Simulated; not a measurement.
Input and command of a calculation (plane waves; scalar-relativistic PAW potentials unless the input names others):

```yaml
crystal:
  lattice:
    - [2.7747091852, 1.606499522, 2.2726358575]
    - [-2.7747091852, 1.606499522, 2.2726358575]
    - [0.0, -3.5200024035, 2.4882663475]
  atoms:
    - { symbol: Ba, position: [-0.00577789, -0.00577789, 0.0197980616] }
    - { symbol: Ti, position: [0.4942217468, 0.4942217468, 0.5338752126] }
    - { symbol: O, position: [0.4942178999, 0.9942192913, 0.47971743] }
    - { symbol: O, position: [0.4942199518, 0.4942199518, 0.9579928657] }
    - { symbol: O, position: [0.9942192913, 0.4942178999, 0.47971743] }
basis:
  ecutwfc: 420
kpoints:
  mp_grid: { grid: [6, 5, 7] }
hamiltonian:
  xc: pbe
  hubbard: { sites: [{ species: Ti, l: d, u_eff: 4.0 }] }
scf:
  occupations: { method: gaussian, width: 0.02 }
  max_iter: 75
output:
  forces: true
  eigenvalues: true
  stress: true
```

```bash
dft run input.yaml --threads 1 --pin off --max-ram 2560MiB --backend cpu --events-out ev --progress --plain --runs-dir out
```

Abridged log:
```
Warning: the atoms were moved onto the symmetric positions of the space group found under crystal.symmetry.tolerance 1.0e-5 (fractional; ...
Warning: crystal.symmetry: narrowed to the stabiliser of the k-point mesh — unitary ops 4 → 2; excluded 2 operations that carry a point of the 6×5×7 mesh (shift [0, 0, 0]) off the mesh (the run samples exactly the mesh kpoints.mp_grid names, as under crystal.symmetry.detect: false, and its converged state has the mesh's symmetry, not the crystal's; ε∞, the Born charges and the force constants of a linear response (`dielectric:` by the response, `phonons.method: dfpt`) are averaged over those of the crystal's operations that the state keeps within a tolerance, where `mesh_tensors`, `unaveraged_ ...
Basis set: ecut = 420 eV, 1311 PW (Γ), exchange–correlation on 54×54×60 points (8 copies of the dense FFT grid, shifted against one another)
Bands: 25, of which v1, the nominal top of the filled ones, is band 20 counted from 1 (19 counted from 0)
Symmetry: 2 space group operations
k-points: 64 of 210 (time reversal used)
SCF iter   1: F=—  HF=-10156.731450 eV  |F-HF|=—  |Δ(HF+E_count)|=         —  Δρ=5.78e-2  dr2=3.16e0  ethr=3.10e-3  ⟨swp⟩=7.5  Hψ=8817  notcnv=0
SCF iter   2: F=—  HF=-10156.166790 eV  |F-HF|=—  |Δ(HF+E_count)|=   5.65e-1  Δρ=3.18e-2  dr2=6.23e-1  ethr=3.10e-3  ⟨swp⟩=3.0  Hψ=3819  notcnv=0  defer=64
SCF iter   3: F=—  HF=-10156.103724 eV  |F-HF|=—  |Δ(HF+E_count)|=   6.31e-2  Δρ=1.53e-2  dr2=2.04e-1  ethr=1.56e-3  ⟨swp⟩=2.5  Hψ=2628  notcnv=0  defer=64
SCF iter   4: F=—  HF=-10156.087558 eV  |F-HF|=—  |Δ(HF+E_count)|=   1.62e-2  Δρ=6.71e-3  dr2=2.80e-2  ethr=5.10e-4  ⟨swp⟩=3.5  Hψ=2935  notcnv=0  defer=64
SCF iter   5: F=—  HF=-10156.088219 eV  |F-HF|=—  |Δ(HF+E_count)|=   6.61e-4  Δρ=1.70e-3  dr2=1.80e-3  ethr=7.00e-5  ⟨swp⟩=2.9  Hψ=2970  notcnv=0  defer=64
SCF iter   6: F=—  HF=-10156.088973 eV  |F-HF|=—  |Δ(HF+E_count)|=   7.54e-4  Δρ=1.17e-3  dr2=7.38e-4  ethr=4.51e-6  ⟨swp⟩=2.0  Hψ=2943  notcnv=0  defer=64
SCF iter   7: F=—  HF=-10156.088891 eV  |F-HF|=—  |Δ(HF+E_count)|=   8.19e-5  Δρ=2.20e-4  dr2=3.00e-5  ethr=1.85e-6  ⟨swp⟩=2.0  Hψ=2463  notcnv=0  defer=64
SCF iter   8: F=—  HF=-10156.088911 eV  |F-HF|=—  |Δ(HF+E_count)|=   2.01e-5  Δρ=1.00e-4  dr2=7.83e-6  ethr=7.50e-8  ⟨swp⟩=2.0  Hψ=2778  notcnv=0  defer=64
SCF iter   9: F=—  HF=-10156.088911 eV  |F-HF|=—  |Δ(HF+E_count)|=   1.54e-7  Δρ=1.40e-5  dr2=1.74e-7  ethr=1.96e-8  ⟨swp⟩=2.4  Hψ=2304  notcnv=0  defer=64
SCF iter  10: F=-10156.088912 eV  HF=-10156.088912 eV  |F-HF|=7.53e-9  |Δ(HF+E_count)|=   1.84e-7  Δρ=4.70e-6  dr2=2.10e-8  ethr=2.50e-10  ⟨swp⟩=12.4  Hψ=8340  notcnv=0
SCF 1 converged in 10 iterations: F = -10156.088912 eV  dr2 = 2.10e-8
SCF converged after 10 iterations
Free energy (F): -10156.088912 eV
Harris-Foulkes:  -10156.088912 eV  (|F-HF|=7.53e-9)
Internal energy: -10156.088912 eV  (E = F + TS)
E sigma→0 (E₀):  -10156.088912 eV
Fermi energy:    11.374696 eV
--- Forces (eV/Å), atoms counted from 1 ---
  atom   1  Ba     0.00000000    -0.00011165     0.00007892
  atom   2  Ti     0.00000000    -0.00073379     0.00051871
  atom   3  O      0.00000000     0.00089477    -0.00063251
  atom   4  O      0.00000000    -0.00025599     0.00018096
  atom   5  O      0.00000000     0.00019530    -0.00013805
--- Stress (GPa, compression-positive) ---
        4.826781       0.000108       0.000152
        0.000108       1.373816       1.935691
        0.000152       1.935691       2.743811
  P = ⅓ Tr σ = 2.9815 GPa (29.815 kbar)
Occupation matrices written to <dir>
```

One setting here is unusual or wrong in general: a mesh that breaks the symmetry (kpoints.mp_grid.grid: [6, 6, 6] → [6, 5, 7]). For this cell it did little harm to the result: the run converged in 10 SCF iterations with an energy at zero smearing within 0.01 meV/atom of the reference's, pressure 2.98 GPa, largest force 0.001 eV/Å, gap on the mesh 2.43 eV. The program drops the symmetry operations that the mesh breaks, which leaves more k-points to solve, 64 here. A reference run on usual settings, whose relaxation ended at this geometry, converged, and the end of its own relaxation has pressure 2.98 GPa, largest force 0.001 eV/Å, gap on the mesh 2.33 eV (its cell was held, or driven to that pressure on purpose).

It took 17 s on 1 thread of Arm Neoverse V2 (shared host), peak memory 0.41 GiB.